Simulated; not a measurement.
# Zone-centre phonons of B2Ru: input and output

The calculation used DFT PBEsol, scalar-relativistic, plane waves, PAW.

Launched with:
```bash
dft run input.yaml --threads 2 --pin off --max-ram 7168MiB --backend cpu --events-out ev --progress --plain --runs-dir out
```

Input (bare energies are in eV):
```yaml
crystal:
  lattice:
    - [2.8537035423, 0.0, 0.0]
    - [0.0, 4.6202695922, 0.0]
    - [0.0, 0.0, 4.0237771385]
  atoms:
    - { symbol: B, position: [0.0, 0.8036664224, 0.3629673679] }
    - { symbol: B, position: [0.0, 0.1963335776, 0.3629673679] }
    - { symbol: B, position: [0.5, 0.3036664224, 0.6370326321] }
    - { symbol: B, position: [0.5, 0.6963335776, 0.6370326321] }
    - { symbol: Ru, position: [0.0, 0.0, 0.849429655] }
    - { symbol: Ru, position: [0.5, 0.5, 0.150570345] }
basis:
  ecutwfc: 420
kpoints:
  mp_grid: { grid: [12, 8, 10] }
hamiltonian:
  xc: pbesol
scf:
  occupations: { method: fermi_dirac, width: 0.15 }
output:
  eigenvalues: true
phonons:
  method: dfpt
  eigenvectors: true
```

The end of the output:
```
--- Phonons (Γ-DFPT): 6 representative perturbations + reference, on 294 of 960 k-points (Σ response iterations 21) ---
  k mesh reduced under 2 symmetry operations, with k and −k counted as one. Each operation leaves every solved displacement unchanged or reverses it
  ASR residual: 1.492e-3 → 0.000e0 eV/Å²; symmetrization residual: 2.085e-5 eV/Å²
  ASR residual per site (eV/Å²): 4.59e-5 4.59e-5 4.59e-5 4.59e-5 1.49e-3 1.49e-3
  Γ frequencies (cm⁻¹): 0.00 0.00 0.00 140.57 207.62 274.54 429.49 440.30 456.63 553.09 566.30 635.65 652.69 671.39 678.31 696.35 702.52 819.47
  non-analytic LO–TO correction: not included (Born effective charges unavailable; polar crystals: no LO–TO splitting at Γ)
```

Time: 120 s on 2 threads of Arm Neoverse V2, on a shared host, peak memory 1.5 GiB.

In a metal, frequencies and elastic constants depend on the k mesh and the smearing, soft modes and shear constants most.